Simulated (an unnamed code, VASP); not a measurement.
GaP: VASP beside the unnamed code

Contents of INCAR:

```
SYSTEM = GaP
  ALGO = Fast
  EDIFF = 1E-6
  ENCUT = 520
  GGA = PS
  ISIF = 2
  ISMEAR = 0
  LASPH = .TRUE.
  LCHARG = .FALSE.
  LREAL = .FALSE.
  LWAVE = .FALSE.
  NBANDS = 16
  NELM = 100
  PREC = Accurate
  SIGMA = 0.1
```

KPOINTS

```
k-points
0
G
  9 9 12
  0 0 0
```

The input POSCAR:

```
GaP
1.0
    4.0133694124      0.0000000000      0.0000156067
   -2.0066847062      3.4756798659      0.0000000000
    2.0066963062      1.1585666525      3.0820059241
P Ga
1 1
Direct
    0.0051356044      0.5025678022      0.4922984393
    0.4948643956      0.2474321978      0.2577015607
```

Input for the unnamed code:

```yaml
crystal:
  lattice:
    - [4.0133694124, 0.0, 1.56067e-05]
    - [-2.0066847062, 3.4756798659, 0.0]
    - [2.0066963062, 1.1585666525, 3.0820059241]
  atoms:
    - { symbol: P, position: [0.0051356044, 0.5025678022, 0.4922984393] }
    - { symbol: Ga, position: [0.4948643956, 0.2474321978, 0.2577015607] }
basis:
  ecutwfc: 420
kpoints:
  mp_grid: { grid: [9, 9, 12] }
  band_path: { path: [VBM, CBM], npoints: 2 }
hamiltonian:
  xc: pbesol
scf:
  occupations: { method: gaussian, width: 0.1 }
output:
  forces: true
  stress: true
  eigenvalues: true
```

Change from the starting cell: band edges of the strained film's bulk.

Alike in both runs: task single point; functional PBEsol; k mesh 9 × 9 × 12; occupations gaussian, width 0.1 eV; no spin polarisation.

|  | VASP | unnamed code |
| --- | --- | --- |
| version | VASP 6.6.1 | unnamed code |
| potentials or method | VASP PAW PBE potentials, release 64 (P, Ga_d) | scalar-relativistic, plane waves, PAW |
| plane-wave cutoff (eV) | 520 | 420 |
| valence electrons in the cell | 18 | 18 |

VASP gave:

```
gap on the k mesh at the Fermi level (eV)       : 0.64
least direct gap on the mesh (eV)               : 0.95
pressure (GPa)                                  : -4.8
largest component of the traceless stress (GPa) : 4.84
rms of the force components (eV/Å)              : 0.002
```

Problem. What did the unnamed code give for the same quantities?

Solution. gap on the k mesh at the Fermi level (eV): 0.64; least direct gap on the mesh (eV): 0.95; pressure (GPa): -4.8; largest component of the traceless stress (GPa): 4.84; rms of the force components (eV/Å): 0.005.

Atom by atom the forces differ by 0.003 eV/Å (rms over components). The unnamed code warned: «near_symmetry_operations_not_taken».

Caveats: the PAW data sets were made with another functional, which shifts forces and pressure a little (VASP); an odd mesh through Γ misses points on the zone boundary, where band edges often lie.
